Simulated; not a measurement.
# YbN: strain and displacement

```xyz
2
Lattice="0.0000 2.3926 2.3926 2.3926 0.0000 2.3926 2.3926 2.3926 0.0000" Properties=species:S:1:pos:R:3 pbc="T T T"
Yb    0.0000    0.0000    0.0000
N     2.3926    2.3926    2.3926
```

Atoms are numbered in the order listed.

The cell is COD entry 9008771, as deposited and not checked against the literature; nothing was relaxed.

Where the f shell is localised, expect the real compound to differ from this run without U.

Spin–orbit coupling is left out, though it moves levels of the heavy atoms by tenths of an eV or more.

These are results of DFT, PBE, all-electron LAPW, scalar-relativistic, not measurements.

Settings: a Γ-centred 12×12×12 k mesh, Fermi–Dirac smearing of 0.05 eV, basis error target 0.25 meV/atom, no spin polarisation.

The unchanged cell is at 1.31 GPa, so energy changes include a term −P ΔV where the volume moves.

In a metal, stresses and small energies carry noise from the k mesh.

x, y and z are the Cartesian axes of the cell as listed; fractional coordinates follow a strain, and an engineering shear is twice the off-diagonal strain component.

With x and y strained by -4 %, z held: energy change +67 meV/atom; stress change (xx, yy, zz, yz, xz, xy) 19.27, 19.27, 6.44, 0.00, 0.00, 0.00 GPa, compression positive.

Task: With this change (x and y strained by +1.5 %, z held), what becomes of the energy and stress?

Result: Energy change +3 meV/atom; stress change (xx, yy, zz, yz, xz, xy) -4.97, -4.97, -2.24, 0.00, 0.00, 0.00 GPa, compression positive.

Task: With this change (atom 2 (N) moved by (0.0000, 0.0000, 0.0300) Å), what becomes of the energy and stress and forces?

Result: Energy change under 1 meV/atom; stress change (xx, yy, zz, yz, xz, xy) -0.02, -0.02, 0.15, 0.00, 0.00, 0.00 GPa, compression positive; change of the force on N2 (0.000, 0.000, -0.124) eV/Å.

Task: What force constant does this one finite step give for N2 along its displacement (all its periodic images move with it)?

Result: k = −ΔF·u/|u|² = 4.12 eV/Å², so the force pulls the atom back.

Time and hardware: 4 timed runs behind this (inputs of 2 atoms) needed 35 s to 2.8 min of wall time each, on one thread (processor not recorded). The program was a development build.
